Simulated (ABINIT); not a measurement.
Ti2O:

```
Ti O
1.0
     2.91940    0.00000    0.00000
    -1.45970    2.52827    0.00000
     0.00000    0.00000    4.71300
Ti O
2 1
Cartesian
  0.0000 1.6855 3.3993
  1.4597 0.8428 1.3137
  0.0000 0.0000 0.0000
```

| Item | Value |
| --- | --- |
| Program | ABINIT 10.8.3 (patched build) |
| Task | relaxation of cell and atoms |
| Functional | PBEsol |
| Potentials or basis | JTH PAW PBE v2.0 |
| Cutoff | 626 eV |
| k mesh | 10 × 10 × 6 |
| Occupations | fermi-dirac, width 0.05 eV |
| Spin | no spin polarisation |

At the start: pressure 5.0 GPa; volume 11.60 Å³/atom.

Where does the relaxation end?

Over 9 steps the energy falls by 34.8 meV/atom and the volume is 11.92 Å³/atom (+2.8 %); space group P-3m1 (No. 164, to 0.05 Å).

The path:
| step | energy change (eV) | largest force (eV/Å) | pressure (GPa) | volume (Å³) |
| --- | --- | --- | --- | --- |
| 1 | 0.0000 | 1.3363 | 5.02 | 34.79 |
| 2 | -0.0458 | 0.9995 | 1.69 | 35.32 |
| 3 | -0.0980 | 0.1075 | 1.37 | 35.47 |
| 4 | -0.1002 | 0.0270 | 0.68 | 35.62 |
| 5 | -0.1025 | 0.0320 | 0.10 | 35.75 |
| 6 | -0.1041 | 0.0362 | -0.11 | 35.80 |
| 7 | -0.1043 | 0.0082 | -0.11 | 35.79 |
| 8 | -0.1043 | 0.0010 | -0.04 | 35.78 |
| 9 | -0.1044 | 0.0004 | 0.00 | 35.77 |

Final structure:
```xyz
3
Lattice="2.9563 0.0000 0.0000 -1.4782 2.5603 0.0000 0.0000 0.0000 4.7264" Properties=species:S:1:pos:R:3 pbc="T T T"
Ti    0.0000    1.7068    3.4860
Ti    1.4782    0.8534    1.2404
O     0.0000    0.0000    0.0000
```

Caveat: the PAW data sets were made with another functional, which shifts forces and pressure a little.

Run time: the PBEsol cell relaxation behind this (3 atoms in its input) took 8.8 min of wall time on one thread of Arm Neoverse V2. Command: `abinit run.abi > log 2>&1`. The host was shared with other jobs.
